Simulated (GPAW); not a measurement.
# MnAu (P4/mmm) in GPAW: convergence with k mesh

Aim: find how far k mesh must go before the results for MnAu settle, at LDA. This setting moves, with any that are tied to it; all else stays.

Program: GPAW 26.7.0. These are calculated values, not measurements. Logs are shortened: lines on timing, memory, paths and dates and some standing lists are left out, and cuts for length are marked. The log counts tension as positive stress, the text compression.

## Step 1: The crystal as given

The structure is tetragonal, space group P4/mmm (No. 123). The conventional cell has a = 3.189 Å, b = 3.189 Å, c = 3.310 Å, α = 90.00°, β = 90.00°, γ = 90.00°. Au (site symmetry 4/mmm) has 8 Mn at 2.80 Å and 4 Au at 3.19 Å as nearest neighbours. Mn (site symmetry 4/mmm) has 8 Au at 2.80 Å and 4 Mn at 3.19 Å as nearest neighbours.

The cell comes from a database or a generator and needn't be the stable form of this composition.

## Step 2: With k mesh 2 × 2 × 2

run.py reads:

```python
from ase.dft.bandgap import bandgap
from ase.io import read, write
from ase.units import GPa
from gpaw import GPAW, PW

atoms = read('MnAu.xyz')
atoms.set_initial_magnetic_moments([0.0, 4.0])

calc = GPAW(mode=PW(600),
            xc='LDA',
            kpts={'size': (2, 2, 2), 'gamma': True},
            occupations={'name': 'fermi-dirac', 'width': 0.05},
            nbands=26,
            convergence={'density': 1e-05, 'energy': 1e-05},
            maxiter=100,
            txt='gpaw.txt')
atoms.calc = calc
energy = atoms.get_potential_energy()
forces = atoms.get_forces()
stress = atoms.get_stress()
calc.write('gs.gpw')
write('result.traj', atoms)
print(f'Energy: {energy:.6f} eV')
print('Forces (eV/A):')
print(forces.round(4))
print('Stress (GPa):', (stress / GPa).round(3))
print('Moments:', calc.get_magnetic_moments().round(3))
print('Fermi level:', round(calc.get_fermi_level(), 4), 'eV')
print(f'Gap: {bandgap(calc)[0]:.4f} eV, direct: {bandgap(calc, direct=True)[0]:.4f} eV')
```

MnAu.xyz reads:

```xyz
2
Lattice="3.1887250000 0.0000000000 0.0000000000 0.0000000000 3.1887250000 0.0000000000 0.0000000000 0.0000000000 3.3098630000" Properties=species:S:1:pos:R:3 pbc="T T T"
Au     0.0000000000      0.0000000000      0.0000000000
Mn     1.5943625000      1.5943625000      1.6549315000
```

Potentials or basis: the program's PAW data sets (release 1.2.1) made for this functional, pw.

On the command line:

```bash
> OMP_NUM_THREADS=1 python run.py
```

Run time: 9.8 s. Hardware: 1 thread of Arm Neoverse V1, shared host; peak memory 0.15 GiB.

What came out:

```
Free energy            : -13.3141 eV
Pressure               : 2.6 GPa
Band gap on the k mesh : none (metal or under the smearing width)
Net moment             : 4.94 μB per cell
Site moments           : Au +0.19; Mn +4.05 μB
```

## Step 3: With k mesh 3 × 3 × 3

run.py: that of step 2 with these lines changed.

```diff
@@ -10,3 +10,3 @@
             xc='LDA',
-            kpts={'size': (2, 2, 2), 'gamma': True},
+            kpts={'size': (3, 3, 3), 'gamma': True},
             occupations={'name': 'fermi-dirac', 'width': 0.05},
```

MnAu.xyz is that of step 2.

Potentials or basis: the program's PAW data sets (release 1.2.1) made for this functional, pw.

On the command line:

```bash
> OMP_NUM_THREADS=1 python run.py
```

Run time: 8.5 s. Hardware: 1 thread of Arm Neoverse V1, shared host; peak memory 0.15 GiB.

Results:

- Free energy: -14.4093 eV
- Pressure: -15.6 GPa
- Band gap on the k mesh: none (metal or under the smearing width)
- Net moment: 3.44 μB per cell
- Site moments: Au -0.00; Mn +3.26 μB

## Step 4: With k mesh 4 × 4 × 4

run.py: that of step 3 with these lines changed.

```diff
@@ -10,3 +10,3 @@
             xc='LDA',
-            kpts={'size': (3, 3, 3), 'gamma': True},
+            kpts={'size': (4, 4, 4), 'gamma': True},
             occupations={'name': 'fermi-dirac', 'width': 0.05},
```

MnAu.xyz is that of step 3.

On the command line:

```bash
> OMP_NUM_THREADS=1 python run.py
```

Run time: 20 s. Hardware: 1 thread of Arm Neoverse V1, shared host; peak memory 0.16 GiB.

What came out:

```
Free energy            : -14.6547 eV
Pressure               : -11.9 GPa
Band gap on the k mesh : none (metal or under the smearing width)
Net moment             : 4.23 μB per cell
Site moments           : Au +0.13; Mn +3.82 μB
```

## Step 5: With k mesh 5 × 5 × 5

run.py: that of step 4 with these lines changed.

```diff
@@ -10,3 +10,3 @@
             xc='LDA',
-            kpts={'size': (4, 4, 4), 'gamma': True},
+            kpts={'size': (5, 5, 5), 'gamma': True},
             occupations={'name': 'fermi-dirac', 'width': 0.05},
```

MnAu.xyz is that of step 4.

On the command line:

```bash
> OMP_NUM_THREADS=1 python run.py
```

It took 21 s on 1 thread of Arm Neoverse V1, shared host; peak memory 0.16 GiB.

Results (log left out):

```yaml
Free_energy: -14.5225 eV
Pressure: -13.5 GPa
Band_gap_on_the_k_mesh: none (metal or under the smearing width)
Net_moment: 3.76 μB per cell
Site_moments: Au +0.01; Mn +3.57 μB
```

## Step 6: With k mesh 6 × 6 × 6

run.py: that of step 5 with these lines changed.

```diff
@@ -10,3 +10,3 @@
             xc='LDA',
-            kpts={'size': (5, 5, 5), 'gamma': True},
+            kpts={'size': (6, 6, 6), 'gamma': True},
             occupations={'name': 'fermi-dirac', 'width': 0.05},
```

MnAu.xyz is that of step 5.

Potentials or basis: the program's PAW data sets (release 1.2.1) made for this functional, pw.

On the command line:

```bash
> OMP_NUM_THREADS=1 python run.py
```

Wall time 40 s (1 thread of Arm Neoverse V1, shared host); peak memory 0.19 GiB.

The run converged. Its results:

| Quantity | Value |
| --- | --- |
| Free energy | -14.5629 eV |
| Pressure | -12.6 GPa |
| Band gap on the k mesh | none (metal or under the smearing width) |
| Net moment | 3.96 μB per cell |
| Site moments | Au +0.06; Mn +3.66 μB |

## Step 7: With k mesh 8 × 8 × 7

run.py: that of step 6 with these lines changed.

```diff
@@ -10,3 +10,3 @@
             xc='LDA',
-            kpts={'size': (6, 6, 6), 'gamma': True},
+            kpts={'size': (8, 8, 7), 'gamma': True},
             occupations={'name': 'fermi-dirac', 'width': 0.05},
```

MnAu.xyz is that of step 6.

On the command line:

```bash
> OMP_NUM_THREADS=1 python run.py
```

It took 58 s on 1 thread of Arm Neoverse V1, shared host; peak memory 0.21 GiB.

Results (log left out):

```yaml
Free_energy: -14.5677 eV
Pressure: -12.2 GPa
Band_gap_on_the_k_mesh: none (metal or under the smearing width)
Net_moment: 4.01 μB per cell
Site_moments: Au +0.07; Mn +3.70 μB
```

## Step 8: With k mesh 9 × 9 × 9

run.py: that of step 7 with these lines changed.

```diff
@@ -10,3 +10,3 @@
             xc='LDA',
-            kpts={'size': (8, 8, 7), 'gamma': True},
+            kpts={'size': (9, 9, 9), 'gamma': True},
             occupations={'name': 'fermi-dirac', 'width': 0.05},
```

MnAu.xyz is that of step 7.

On the command line:

```bash
> OMP_NUM_THREADS=1 python run.py
```

Wall time 77 s (1 thread of Arm Neoverse V1, shared host); peak memory 0.23 GiB.

Results (log left out):

| Quantity | Value |
| --- | --- |
| Free energy | -14.5607 eV |
| Pressure | -11.9 GPa |
| Band gap on the k mesh | none (metal or under the smearing width) |
| Net moment | 4.06 μB per cell |
| Site moments | Au +0.08; Mn +3.73 μB |

## Step 9: With k mesh 11 × 11 × 11

run.py: that of step 8 with these lines changed.

```diff
@@ -10,3 +10,3 @@
             xc='LDA',
-            kpts={'size': (9, 9, 9), 'gamma': True},
+            kpts={'size': (11, 11, 11), 'gamma': True},
             occupations={'name': 'fermi-dirac', 'width': 0.05},
```

MnAu.xyz is that of step 8.

Potentials or basis: the program's PAW data sets (release 1.2.1) made for this functional, pw.

On the command line:

```bash
> OMP_NUM_THREADS=1 python run.py
```

gpaw.txt:

```text
__  _  _
 | _ |_)|_||  |
 |__||  | ||/\| - 26.7.0

Input parameters:
  mode=PW(ecut=600.0),
  convergence={'density': 1e-05, 'energy': 1e-05},
  kpts=MonkhorstPack(size=(11, 11, 11), gamma=True),
  maxiter=100,
  nbands=26,
  occupations=Occupations(name='fermi-dirac', width=0.05),
  xc=XC(name='LDA')

Diagonalizing LCAO Hamiltonian
Converting LCAO to pw mode
   .-------.
  /|       |
 * |       |
 | |  Mn   |
 | .-------.
 |/       /
 Au------*

Atoms  # Å, Bohr magnetons
|   | symbol |        x |        y |        z |    initial magnetic moments |
|---|--------|----------|----------|----------|-----------------------------|
| 0 |     Au | 0.000000 | 0.000000 | 0.000000 | ( 0.0000,  0.0000,  0.0000) |
| 1 |     Mn | 1.594362 | 1.594362 | 1.654931 | ( 0.0000,  0.0000,  4.0000) |

Unit cell  # Å
| periodic |        x |        y |        z |  lengths |    angles |
|----------|----------|----------|----------|----------|-----------|
|      yes | 3.188725 | 0.000000 | 0.000000 | 3.188725 | 90.000000 |
|      yes | 0.000000 | 3.188725 | 0.000000 | 3.188725 | 90.000000 |
|      yes | 0.000000 | 0.000000 | 3.309863 | 3.309863 | 90.000000 |

Number of symmetries: 16
Symmetry operations  # r_c * U_cc + t_c -> r_c
|    | kind |            matrix            |
|----|------|------------------------------|
|  0 |  E   |  1, 0, 0,  0, 1, 0,  0, 0, 1 |
|  1 |  σ   |  1, 0, 0,  0, 1, 0,  0, 0,-1 |
|  2 |  σ   |  1, 0, 0,  0,-1, 0,  0, 0, 1 |
|  3 |  C2  |  1, 0, 0,  0,-1, 0,  0, 0,-1 |
|  4 |  σ   |  0, 1, 0,  1, 0, 0,  0, 0, 1 |
|  5 |  C2  |  0, 1, 0,  1, 0, 0,  0, 0,-1 |
|  6 |  C4  |  0, 1, 0, -1, 0, 0,  0, 0, 1 |
|  7 |  S4  |  0, 1, 0, -1, 0, 0,  0, 0,-1 |
|  8 |  C4  |  0,-1, 0,  1, 0, 0,  0, 0, 1 |
|  9 |  S4  |  0,-1, 0,  1, 0, 0,  0, 0,-1 |
| 10 |  σ   |  0,-1, 0, -1, 0, 0,  0, 0, 1 |
| 11 |  C2  |  0,-1, 0, -1, 0, 0,  0, 0,-1 |
| 12 |  σ   | -1, 0, 0,  0, 1, 0,  0, 0, 1 |
| 13 |  C2  | -1, 0, 0,  0, 1, 0,  0, 0,-1 |
| 14 |  C2  | -1, 0, 0,  0,-1, 0,  0, 0, 1 |
| 15 |  i   | -1, 0, 0,  0,-1, 0,  0, 0,-1 |

BZ-sampling:
  Number of BZ points: 1331
  Number of IBZ points: 126

  Monkhorst-Pack size: [11, 11, 11]
  Monkhorst-Pack shift: [0, 0, 0]

K-points  # in reciprocal-cell coordinates
|     |                                coordinates |     weight |
|-----|--------------------------------------------|------------|
|   0 | (  0.00000000,   0.00000000,   0.00000000) | 0.00075131 |
|   1 | (  0.00000000,   0.00000000,   0.09090909) | 0.00150263 |
|   2 | (  0.00000000,   0.00000000,   0.18181818) | 0.00150263 |
|   3 | (  0.00000000,   0.00000000,   0.27272727) | 0.00150263 |
|   4 | (  0.00000000,   0.00000000,   0.36363636) | 0.00150263 |
|   5 | (  0.00000000,   0.00000000,   0.45454545) | 0.00150263 |
|   6 | (  0.09090909,   0.00000000,   0.00000000) | 0.00300526 |
|   7 | (  0.09090909,   0.00000000,   0.09090909) | 0.00601052 |
|   8 | (  0.09090909,   0.00000000,   0.18181818) | 0.00601052 |
|   9 | (  0.09090909,   0.00000000,   0.27272727) | 0.00601052 |
| ... |                                            |            |
| 125 | (  0.45454545,   0.45454545,   0.45454545) | 0.00601052 |

Plane wave coefficients: 1144
Cutoff: 600.0 eV

Spin-components: 2 (collinear spins)
Bands:           26
Projectors:      12
Spin-degeneracy: 1
Datatype:        complex128

Parallelization:
  kpt:    1
  domain: 1
  band:   1

Density:
  Valence electrons: 26.0
  Components: 2
  Grid points: [20 20 20]
  Charge: 0.0  # |e|

Potential:
  Grid points: [20 20 20]

species:
  Au:
    name:    Gold
    Z:       79.0
    valence: 11
    core:    68
    charge:  0.0  # [|e|]
    compensation charges:
      type: gauss
      rc: 0.42  # [Å]
      lmax: 2
    cutoffs:
      filter: 2.33  # [Å]
      core: 2.81  # [Å]
    projectors
    | kind |    occ | energy [eV] | rcut [Å] |
    |------|--------|-------------|----------|
    |   6s |  1.000 |      -6.048 |    1.323 |
    |   6p |  0.000 |      -0.888 |    1.323 |
    |   5d | 10.000 |      -7.129 |    1.323 |
    |    s |        |      21.163 |    1.323 |
    |    p |        |      26.323 |    1.323 |
    |    d |        |      20.082 |    1.323 |

    Using partial waves for Au as LCAO basis

  Mn:
    name:    Manganese
    Z:       25.0
    valence: 15
    core:    10
    charge:  0.0  # [|e|]
    compensation charges:
      type: gauss
      rc: 0.38  # [Å]
      lmax: 2
    cutoffs:
      filter: 2.14  # [Å]
      core: 0.86  # [Å]
    projectors
    | kind |    occ | energy [eV] | rcut [Å] |
    |------|--------|-------------|----------|
    |   3s |  2.000 |     -85.387 |    1.275 |
    |   4s |  2.000 |      -5.282 |    1.275 |
    |   3p |  6.000 |     -54.493 |    1.281 |
    |   4p |  0.000 |      -1.471 |    1.281 |
    |   3d |  5.000 |      -7.009 |    1.138 |
    |    d |        |      20.203 |    1.138 |

    Using partial waves for Mn as LCAO basis

Reference energy: -547769.044909  # eV

eigensolver:
  PPCG
  Converge bands: occupied
  niter=2

density mixing:
  MSR1-Mixer
  Pratt-step length: 0.05
  Maximum mixing coefficient: 0.75
  Old densities: 10
  SVD Regularization: 0.005
  Good broyden scale: 1.0
  Trust region scale: 1.0
  Backstep threshold: 4.0
  History deletion threshold: 6.0
  Fourier metric: weight=20.0, sigma=0.015

occupation numbers:
  Fermi-Dirac:
    width: 0.0500  # eV

poisson solver:
  ecut: 4800.0  # eV

xc functional:
  name: None

convergence criteria:
- Maximum integral of absolute [dens]ity change: 1e-05 electrons / valence electron
- Maximum [total energy] change in last 3 cyles: 1e-05 eV / valence electron
- Maximum integral of absolute [eigenst]ate change: 4e-08 eV^2 / valence electron
maximum number of iterations: 100

SCF iterations
|iter     | |      energy | eigst |  dens |  magmom |
|---------|-|-------------|-------|-------|---------|
|iter:   1| |  -16.368666 | -0.06 |       |  +4.0034|
|iter:   2| |  -15.327676 | -2.36 | -0.86 |  +3.9861|
|iter:   3| |  -14.714748 | -2.39 | -1.09 |  +3.9915|
|iter:   4| |  -14.564919 | -2.40 | -1.35 |  +3.9990|
|iter:   5| |  -14.558747 | -4.09 | -1.77 |  +4.0055|
|iter:   6| |  -14.560920 | -3.42 | -1.90 |  +4.0334|
|iter:   7| |  -14.558235 | -4.62 | -2.36 |  +4.0385|
|iter:   8| |  -14.558165 | -5.59 | -2.93 |  +4.0424|
|iter:   9| |  -14.558169c| -6.89 | -3.39 |  +4.0453|
|iter:  10| |  -14.558163c| -7.64c| -3.79 |  +4.0462|
|iter:  11| |  -14.558161c| -8.14c| -4.22 |  +4.0467|
|iter:  12| |  -14.558161c| -8.33c| -4.82 |  +4.0468|
|iter:  13| |  -14.558161c| -8.98c| -5.41c|  +4.0468|

Converged in 13 steps
Energy contributions relative to reference atoms: (reference = -547769.044909)

Energy contributions:
  Kinetic:         -12.849806
  Coulomb:          11.357366
  Zero:              0.297910
  External:          0.000000
  Xc:              -13.357895
  Entropy:          -0.011471
  Spinorbit:         0.000000
  ----------------------------
  Free energy:     -14.563897
  Extrapolated:    -14.558161

dipole moment: (-11.116228, -11.116228, -11.538528)  # |e|*Ang

Total magnetic moment: (0.000000, 0.000000, 4.046805)

Local magnetic moments
|        x |        y |        z |
|----------|----------|----------|
| 0.000000 | 0.000000 | 0.077625 |  # Au   0
| 0.000000 | 0.000000 | 3.719661 |  # Mn   1

Fermi level: 8.181
Eigenvalues  # (at kpt = [0.000, 0.000, 0.000])
| band index |      eig [eV] | occ [0-1] |      eig [eV] | occ [0-1] |
|------------|---------------|-----------|---------------|-----------|
|          0 |       -72.319 |     1.000 |       -68.315 |     1.000 |
|        ... |               |           |               |           |
|          5 |         2.048 |     1.000 |         2.364 |     1.000 |
|          6 |         2.049 |     1.000 |         2.397 |     1.000 |
|          7 |         3.865 |     1.000 |         4.235 |     1.000 |
|          8 |         3.865 |     1.000 |         4.235 |     1.000 |
|          9 |         4.047 |     1.000 |         4.383 |     1.000 |
|         10 |         5.864 |     1.000 |         8.760 |     0.000 |
|         11 |         6.027 |     1.000 |         8.920 |     0.000 |
|         12 |         6.784 |     1.000 |         9.926 |     0.000 |
|         13 |         6.822 |     1.000 |         9.926 |     0.000 |
|         14 |         6.822 |     1.000 |         9.934 |     0.000 |
|         15 |        13.592 |     0.000 |        14.136 |     0.000 |
|         16 |        14.699 |     0.000 |        15.246 |     0.000 |
|         17 |        14.699 |     0.000 |        15.246 |     0.000 |
|         18 |        19.218 |     0.000 |        20.163 |     0.000 |
|         19 |        21.326 |     0.000 |        22.448 |     0.000 |
|        ... |               |           |               |           |
|         25 |        32.137 |     0.000 |        32.811 |     0.000 |

No gap
No difference between direct/indirect transitions

Forces  # eV/Ang
|        x |       y |       z |
|----------|---------|---------|
| -0.00000 | 0.00000 | 0.00000 |  # Au   0
|  0.00000 | 0.00000 | 0.00000 |  # Mn   1

Stress tensor  # eV/Ang^3
|        x |        y |        z |
|----------|----------|----------|
| 0.073279 | 0.000000 | 0.000000 |
| 0.000000 | 0.073279 | 0.000000 |
| 0.000000 | 0.000000 | 0.078834 |

# Writing to gs.gpw (mode='')
```

It took 2.2 min on 1 thread of Arm Neoverse V1, shared host; peak memory 0.29 GiB.

What came out:

| Quantity | Value |
| --- | --- |
| Free energy | -14.5639 eV |
| Pressure | -12.0 GPa |
| Band gap on the k mesh | none (metal or under the smearing width) |
| Net moment | 4.05 μB per cell |
| Site moments | Au +0.08; Mn +3.72 μB |

## Step 10: Summary

```
      k mesh  energy less the tightest run, at zero smearing (meV/atom)  pressure (GPa)  largest site moment (μB)  SCF cycles  CPU time (s)  peak memory (GiB)
   2 × 2 × 2                                                     628.72            2.62                      4.05          15           9.8               0.15
   3 × 3 × 3                                                      77.93          -15.64                      3.26          13           8.5               0.15
   4 × 4 × 4                                                     -44.49          -11.88                      3.82          13            20               0.16
   5 × 5 × 5                                                      20.21          -13.47                      3.57          13            21               0.16
   6 × 6 × 6                                                       1.34          -12.61                      3.66          12            40               0.19
   8 × 8 × 7                                                      -2.21          -12.24                      3.70          12            58               0.21
   9 × 9 × 9                                                       1.82          -11.93                      3.73          12            77               0.23
11 × 11 × 11                                                       0.00          -12.04                      3.72          13           130               0.29
```

Against the tightest run, the largest site moment stays within 0.02 μB from 8 × 8 × 7 on. Not settled before the last step: the energy (to 1 meV/atom), the pressure (to 0.1 GPa). Meshes of other sizes hit other points, so gaps and Fermi surfaces needn't settle smoothly. The tightest run that finished is the yardstick and may itself not be fully converged.

Caveats: with these Cu and Au data sets, volumes or pressures lay over 1.5 % or 2 GPa off other programs in two to four cells of ten.
